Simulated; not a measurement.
Relaxed bulk CdF2:

```xyz
3
Lattice="0.0000 2.6921 2.6921 2.6921 0.0000 2.6921 2.6921 2.6921 0.0000" Properties=species:S:1:pos:R:3 pbc="T T T"
Cd    0.0000    0.0000    0.0000
F     1.3461    1.3461    1.3461
F     4.0382    4.0382    4.0382
```

Miller indices refer to the conventional cell of Fm-3m (No. 225), a = 5.384 Å, b = 5.384 Å, c = 5.384 Å, α = 90.00°, β = 90.00°, γ = 90.00°. The bulk's gap is 2.94 eV.

Consider the (111) slab of 11 planes, 10.9 Å thick with 15 Å of vacuum as cut; outer planes F (top) and F (bottom), all atoms relaxed.

Method: DFT PBEsol, scalar-relativistic, plane waves, PAW. Plane waves to 420 eV, a k mesh through Γ of 9×9×1 on the computed 11-atom cell and Gaussian smearing (0.05 eV); no spin polarisation. A dipole correction removes the field between periodic images along c.

The slab isn't stoichiometric (Cd3F8), so its surface energy depends on the chemical potentials; it is given with the excess atoms taken from the element's standard state, a limit at which the compound may itself be unstable, so the figure can be too low. This cut of an insulator is polar or leaves open shells, so the slab is metallic here; real surfaces compensate by reconstruction or adsorbates. The slab's middle planes relax by over 3 % too, so it holds no bulk-like region.

Problem. Give the surface energy with the excess atoms taken from the elements.

Solution. 1.64 J/m².

Problem. Estimate the gap of the slab on the mesh.

Solution. None (metal or semimetal).

Problem. Estimate the work function.

Solution. 10.68 eV.

Problem. The top two planes lie 1.554 Å apart in the bulk. How does relaxation change this?

Solution. The spacing becomes 1.552 Å (-0.2 %).

Spin polarisation was left out, and a magnetic state may lie lower.

Time and hardware: 6 of the runs behind this (inputs of 2 to 11 atoms) needed 1.4 s to 3.8 min of wall time each (median 5.8 s), on 1 to 4 threads of Arm Neoverse N1 or Intel Xeon Platinum 8259CL (Skylake/Cascade Lake), where recorded. For example: PBEsol cell relaxation (3 atoms), 8.2 s on one thread; PBEsol single point (2 runs, 3 to 11 atoms), 3.1 to 45 s each on one thread; PBEsol relaxation (11 atoms), 3.8 min on one thread. Each time covers all that its run computed. Some hosts were shared, so the times are rough. The program was a development build.
